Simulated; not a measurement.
# Ti2Ag (I4/mmm): notebook, part 2 of 2

Earlier steps stand in the parts before.

## 10. Band structure, PBEsol, spin-orbit coupling, no magnetisation

Contents of input.yaml:

```yaml
crystal:
  lattice:
    - [-1.47266412, 1.47266412, 5.91195787]
    - [1.47266412, -1.47266412, 5.91195787]
    - [1.47266412, 1.47266412, -5.91195787]
  atoms:
    - { symbol: Ag, position: [0.0, 0.0, 0.0] }
    - { symbol: Ti, position: [0.67151062, 0.67151062, 0.0] }
    - { symbol: Ti, position: [0.32848938, 0.32848938, 0.0] }
hamiltonian:
  xc: pbesol
  pseudopotentials: { kind: paw_fr }
magnetization:
  noncollinear: true
  spin_orbit: true
kpoints:
  mp_grid: { grid: [13, 13, 13] }
  band_path:
    path:
      - [[0.0, 0.0, 0.0], [-0.5, 0.5, 0.0], [-0.5, 0.5, -0.0310252118], [-0.2655126059, 0.2655126059, -0.2655126059], [0.0, 0.0, 0.0], [0.5, 0.5, -0.5], [0.2655126059, 0.7344873941, -0.7344873941], [0.0, 0.5, -0.5], [-0.25, 0.75, -0.25], [0.0310252118, 0.9689747882, -0.5], [0.5, 0.5, -0.5]]
      - [[-0.5, 0.5, 0.0], [-0.25, 0.75, -0.25]]
    npoints: 14
scf:
  occupations: { method: fermi_dirac, width: 0.05 }
  n_extra_bands: 7
output:
  forces: true
  stress: true
  eigenvalues: true
  fatbands: false
```

Potentials or basis: built-in PAW.

On the command line:

```bash
dft run input.yaml --threads 2 --pin off --max-ram 5632MiB --backend cpu --events-out ev --progress --plain --runs-dir out
```

Output:

```text
Warning: RAYON_NUM_THREADS=2 ignored (pool sized by the plan → 2); use --threads N
basis.fft_grid_basis auto: the FFT boxes are laid along the combinations [[1, 0, 1], [0, 1, 1], [0, 0, 1]] of the cell's own vectors, 2.945, 2.945 and 6.268 Å long. The dense box has 20×20×45 points. Along the cell's own vectors, as sized, it would have 45×45×45, 5.06 times as many. Of the 16 symmetry operations that the crystal satisfies within crystal.symmetry.tolerance (time reversal apart; of a slab, those that keep its plane) the dense box along the cell's own vectors carries 16, and the one as laid loses 12 of those. basis.fft_grid_basis: typed keeps the cell's own vectors: state it where this run's energies or levels are differenced outside the engine with another run's, or held beside a run that keeps those vectors.
scf.n_extra_bands = 7 over 43 filled bands (N_el = 43.0): the run solves 50 bands
Engine: dft, aarch64-unknown-linux-gnu
Pseudopotentials: kind: paw_fr
Pseudopotential: Ag, paw_fr, valence charge 19, recommended cutoff 420 eV (normal), Ag.paw#standard-fr
Pseudopotential: Ti, paw_fr, valence charge 12, recommended cutoff 420 eV (normal), Ti.paw#standard-fr
Functional definition: PBEsol
  exchange = pbesol_x
  correlation = pbesol_c
non-collinear run that drives no moment, with spin-orbit: no starting moment large enough to seed its density (crystal.atoms[].spin), no starting occupations that ask for one, no magnetisation constraint and no magnetic field, so the semilocal B_xc is pinned to zero
Crystal: 3 atoms, lattice volume = 51.286 Å³
Basis set: ecut = 420 eV, 999 PW (Γ), FFT grids on a1+a3, a2+a3, a3, exchange–correlation on 40×40×90 points (8 copies of the dense FFT grid, shifted against one another)
Bands: 50, of which v1, the nominal top of the filled ones, is band 43 counted from 1 (42 counted from 0)
Symmetry: 16 space group operations + 16 with time reversal
Magnetic group: BNS 139.532 (UNI 1192), of the structure as read, at distance tolerance 3.7e-5 Å
k-points: 196 of 2197
Projection manifold: j_resolved (fully-relativistic pseudo-atomic orbitals)
Non-local potential: Ag, projectors of the file, l = 0: 3, l = 1: 4, l = 2: 4, l = 3: 2
Non-local potential: Ti, projectors of the file, l = 0: 3, l = 1: 4, l = 2: 6, l = 3: 2
PAW form: soft (Blöchl's): semilocal exchange-correlation on the pseudo side does not see the compensation charge
PAW frozen core: Ag, regenerated for the run's functional, and the local potential with it (the file was generated under x = pbe(κ = 0.804, μ = 0.2195149727645171), c = pbe(β = 0.06672455060314922))
PAW frozen core: Ti, regenerated for the run's functional, and the local potential with it (the file was generated under x = pbe(κ = 0.804, μ = 0.2195149727645171), c = pbe(β = 0.06672455060314922))
PAW one-centre angular grid: Ag, 590 points (default); XC on 96 Gauss nodes
PAW one-centre angular grid: Ti, 590 points (default); XC on 96 Gauss nodes
Initial density: superposition of atomic densities (chi_scale 0.1, normalization cell, long waves kept (reshape's long-wave potential 0.03 eV rms))
Initial wavefunctions: pseudopotential atomic-orbital guess
Functional: x = pbesol(κ = 0.804, μ = 0.12345679012345678), c = pbesol(β = 0.046)
SCF iter   1: F=—  HF=-12485.122062 eV  |F-HF|=—  |Δ(HF+E_count)|=         —  Δρ=4.69e-1  dr2=2.93e2  dr2_m=0.00e0 (ungated)  ethr=3.10e-3  |M|=0.00e0 ∫|m|=0.00e0 μB  |m|>n=0.0e0 m-floor=0.0e0 τ_xc=0.0e0  β_m=0.30  ⟨swp⟩=5.4  Hψ=21343  notcnv=0
preconditioner: auto → Kerker (q_TF=auto, 2.649 Å⁻¹)  [metal: Δε(μ)=0.005 eV  Ē_g=2.786 eV  σ=0.050 eV  W_gap=0.03  n_scr=12 (ndim 8)  ℏωp=22.6 eV  f_vac=0.000  D(μ)=5.02/eV (n_scr^D=50)]
[... 8 lines left out ...]
SCF iter   9: F=—  HF=-12472.731389 eV  |F-HF|=—  |Δ(HF+E_count)|=   1.88e-3  Δρ=3.44e-4  dr2=1.81e-4  dr2_m=0.00e0 (ungated)  ethr=2.88e-5  |M|=0.00e0 ∫|m|=0.00e0 μB  |m|>n=0.0e0 m-floor=0.0e0 τ_xc=0.0e0  β_m=0.93  ⟨swp⟩=2.1  Hψ=6741  notcnv=0  defer=6
SCF iter  10: F=—  HF=-12472.731369 eV  |F-HF|=—  |Δ(HF+E_count)|=   2.04e-5  Δρ=9.03e-5  dr2=6.41e-6  dr2_m=0.00e0 (ungated)  ethr=4.20e-7  |M|=0.00e0 ∫|m|=0.00e0 μB  |m|>n=0.0e0 m-floor=0.0e0 τ_xc=0.0e0  β_m=0.97  ⟨swp⟩=2.0  Hψ=6220  notcnv=0  defer=6
SCF iter  11: F=—  HF=-12472.731364 eV  |F-HF|=—  |Δ(HF+E_count)|=   4.59e-6  Δρ=1.77e-5  dr2=2.29e-7  dr2_m=0.00e0 (ungated)  ethr=1.49e-8  |M|=0.00e0 ∫|m|=0.00e0 μB  |m|>n=0.0e0 m-floor=0.0e0 τ_xc=0.0e0  β_m=0.98  ⟨swp⟩=2.0  Hψ=6766  notcnv=0  defer=6
SCF iter  12: F=-12472.731364 eV  HF=-12472.731364 eV  |F-HF|=8.37e-9  |Δ(HF+E_count)|=   4.02e-8  Δρ=3.86e-6  dr2=1.16e-8  dr2_m=0.00e0 (ungated)  ethr=2.33e-10  |M|=0.00e0 ∫|m|=0.00e0 μB  |m|>n=0.0e0 m-floor=0.0e0 τ_xc=0.0e0  ⟨swp⟩=6.6  Hψ=19844  notcnv=0
SCF 1 converged in 12 iterations: F = -12472.731364 eV  dr2 = 1.16e-8
NSCF: frozen V_eff on 156 k-points
SCF converged after 12 iterations
Magnetization: |M| = 0.0000 μB,  M = (+0.0000, +0.0000, +0.0000) μB
Absolute magnetization: 0.0000 μB (∫|m|)
  site 0: m = (+0.0000, +0.0000, +0.0000) μB, |m| = 0.0000 μB  (R = 1.20 Å)
  site 1: m = (+0.0000, +0.0000, +0.0000) μB, |m| = 0.0000 μB  (R = 1.15 Å)
  site 2: m = (+0.0000, +0.0000, +0.0000) μB, |m| = 0.0000 μB  (R = 1.15 Å)
Free energy (F): -12472.731364 eV
Harris-Foulkes:  -12472.731364 eV  (|F-HF|=8.37e-9)
Internal energy: -12472.714603 eV  (E = F + TS)
E sigma→0 (E₀):  -12472.722984 eV
Entropy (-TS):   -0.016761 eV (-5.587 meV/atom)
Fermi energy:    14.883276 eV
--- Per-component energies (eV) ---
  E_band       = -572.508019
  E_kinetic    = 1070.299125
  E_local      = -4089.018179  (includes V_loc(G=0)·N_el)
  E_nonlocal   = 97.032618
  E_hartree    = 1787.645457
  E_xc         = -377.743535
  E_vxc        = -478.256449  (∫ρ·V_xc dr)
  E_paw        = -5878.699093  (= ΣΔE_a)
  E_vpaw       = -747.858457  (= ΣTr[D̂ρ^β])
  E_aug_tail   = 0.000533  (compensation charges beyond the density's cutoff)
  E_ewald      = -5082.836196
  E_core_change = 0.604667  (= ΣΔE_core)
  E_smearing   = -0.016761  (= −TS)
  E_closure    = 0.000000  (closes the sum)
  Σ components = -12472.731364   (vs F -12472.731364, Δ=0.00e0)
--- Forces (eV/Å), atoms counted from 1 ---
  atom   1  Ag    -0.00000000     0.00000000     0.00000000
  atom   2  Ti     0.00000000     0.00000000    -0.00771920
  atom   3  Ti     0.00000000     0.00000000     0.00771920
  max |Σ_I F_I| component: 8.67e-18 eV/Å
--- Stress (GPa, compression-positive) ---
       -3.601456       0.000000       0.000000
        0.000000      -3.601456       0.000000
        0.000000       0.000000      -3.185944
  P = ⅓ Tr σ = -3.4630 GPa (-34.630 kbar)
--- Band table (eV; the first three rows and the last of 196) ---
  k-point 0: bands = ["-77.5936", "-77.5936", "-44.6207", "-44.6207", "-41.8700", "-41.8700", "-41.7401", "-41.7401", "-39.4874", "-39.4874", "-39.4673", "-39.4673", "-18.6513", "-18.6513", "-18.3737", "-18.3737", "-18.0352", "-18.0352", "-17.8775", "-17.8775", "-17.7286", "-17.7286", "-17.6762", "-17.6762", "7.7375", "7.7375", "8.7920", "8.7920", "9.0125", "9.0125", "10.2550", "10.2550", "10.4138", "10.4138", "10.9346", "10.9346", "11.7128", "11.7128", "13.2847", "13.2847", "13.3760", "13.3760", "15.2029", "15.2029", "15.6304", "15.6304", "16.0510", "16.0510", "16.0790", "16.0790"]
  k-point 1: bands = ["-77.5931", "-77.5931", "-44.6224", "-44.6224", "-41.8623", "-41.8623", "-41.7396", "-41.7396", "-39.4884", "-39.4884", "-39.4714", "-39.4714", "-18.6520", "-18.6520", "-18.3970", "-18.3970", "-18.0319", "-18.0319", "-17.8960", "-17.8960", "-17.7313", "-17.7313", "-17.6946", "-17.6946", "7.9815", "7.9815", "8.8834", "8.8834", "9.1093", "9.1093", "10.1684", "10.1684", "10.3233", "10.3233", "10.8415", "10.8415", "11.9688", "11.9688", "13.3678", "13.3678", "13.4030", "13.4030", "15.2564", "15.2564", "15.3411", "15.3411", "15.9960", "15.9960", "16.5399", "16.5399"]
  k-point 2: bands = ["-77.5918", "-77.5918", "-44.6271", "-44.6271", "-41.8408", "-41.8408", "-41.7383", "-41.7383", "-39.4910", "-39.4910", "-39.4825", "-39.4825", "-18.6553", "-18.6553", "-18.4553", "-18.4553", "-18.0322", "-18.0322", "-17.9361", "-17.9361", "-17.7630", "-17.7630", "-17.7256", "-17.7256", "8.6634", "8.6634", "9.1492", "9.1492", "9.3297", "9.3297", "9.9756", "9.9756", "10.1379", "10.1379", "10.6064", "10.6064", "12.5983", "12.5983", "13.3696", "13.3696", "13.6989", "13.6989", "15.1979", "15.1979", "15.3938", "15.3938", "15.8677", "15.8677", "16.2017", "16.2017"]
  k-point 195: bands = ["-77.5934", "-77.5934", "-44.6216", "-44.6216", "-41.8664", "-41.8664", "-41.7395", "-41.7395", "-39.4880", "-39.4880", "-39.4692", "-39.4692", "-18.6477", "-18.6477", "-18.3892", "-18.3892", "-18.0291", "-18.0291", "-17.8867", "-17.8867", "-17.7356", "-17.7356", "-17.6852", "-17.6852", "8.3766", "8.3766", "8.8302", "8.8302", "9.3886", "9.3886", "9.7291", "9.7291", "10.3152", "10.3152", "10.4558", "10.4558", "10.8945", "10.8945", "13.4704", "13.4704", "13.7514", "13.7514", "15.0910", "15.0910", "15.7913", "15.7913", "15.8454", "15.8454", "16.6252", "16.6252"]
```

Wall time 80 s (2 threads of Arm Neoverse V2, shared host); peak memory 1 GiB.

Results:

- Free energy: -12472.7314 eV
- Pressure: -3.5 GPa
- Largest force: 0.008 eV/Å
- Band gap on the k mesh: none (metal or under the smearing width)

Forces on the atoms (eV/Å):
```
Ag   0.000  0.000  0.000
Ti   0.000  0.000 -0.008
Ti   0.000  0.000  0.008
```

Stress tensor (GPa, compression positive):
```
-3.60  0.00  0.00
 0.00 -3.60  0.00
 0.00  0.00 -3.19
```

Levels at the corners of the path, in eV from the Fermi level:
```tsv
point	band 41	band 42	band 43	band 44	band 45	band 46	band 47	band 48
Γ	-1.51	-1.51	0.32	0.32	0.75	0.75	1.17	1.17
X	-0.86	-0.86	-0.17	-0.17	1.81	1.81	2.30	2.30
Y	-0.87	-0.87	-0.28	-0.28	1.74	1.74	2.28	2.28
S	-0.61	-0.61	-0.54	-0.54	0.40	0.40	0.60	0.60
Γ	-1.51	-1.51	0.32	0.32	0.75	0.75	1.17	1.17
Z	-1.18	-1.18	0.16	0.16	0.92	0.92	0.95	0.95
S1	-0.61	-0.61	-0.54	-0.54	0.40	0.40	0.60	0.60
N	-0.96	-0.96	-0.03	-0.03	0.45	0.45	0.47	0.47
P	-1.27	-1.27	0.61	0.61	0.68	0.68	2.36	2.36
Y1	-0.87	-0.87	-0.28	-0.28	1.74	1.74	2.28	2.28
Z	-1.18	-1.18	0.16	0.16	0.92	0.92	0.95	0.95
X	-0.86	-0.86	-0.17	-0.17	1.81	1.81	2.30	2.30
P	-1.27	-1.27	0.61	0.61	0.68	0.68	2.36	2.36
```

Caveat: the PAW data sets come from PBE, with cores solved anew for the run's functional, which leaves a small shift of forces and pressure.
